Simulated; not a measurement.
Computed with DFT PBE, scalar-relativistic, plane waves, PAW.

Cutoff 420 eV; k points 10×10×10 on the computed 4-atom cell (Γ-centred); Gaussian smearing, width 0.10 eV; no spin polarisation.

```xyz
4
Lattice="0.0000 3.3967 3.3967 3.3967 0.0000 3.3967 3.3967 3.3967 0.0000" Properties=species:S:1:pos:R:3 pbc="T T T"
Li    0.0000    0.0000    0.0000
Cd    1.3507    1.8066    1.6085
Cd    5.0951    5.0951    5.0951
Cd    3.3967    3.3967    3.3967
```

(1) Is this geometry at equilibrium? Which atom feels the largest force?

(2) Give all forces and the stress.

Answers

(1) It isn't. Atom 2 (Cd) feels (1.20, -0.59, 0.55) eV/Å, 1.447 eV/Å in size.

(2)
```json
{"atom": "Li1", "Fx": "-0.242", "Fy": "0.028", "Fz": "0.004"}
{"atom": "Cd2", "Fx": "1.202", "Fy": "-0.587", "Fz": "0.550"}
{"atom": "Cd3", "Fx": "-0.200", "Fy": "0.023", "Fz": "-0.017"}
{"atom": "Cd4", "Fx": "-0.761", "Fy": "0.536", "Fz": "-0.538"}
```
Stress (GPa, compression positive):
```
 3.47 -1.14  1.11
-1.14  3.72 -1.68
 1.11 -1.68  3.76
```

Cost: the PBE single point behind this (4 atoms in its input) needed 2.1 min (wall time) on one thread (processor not recorded). The program was a development build.
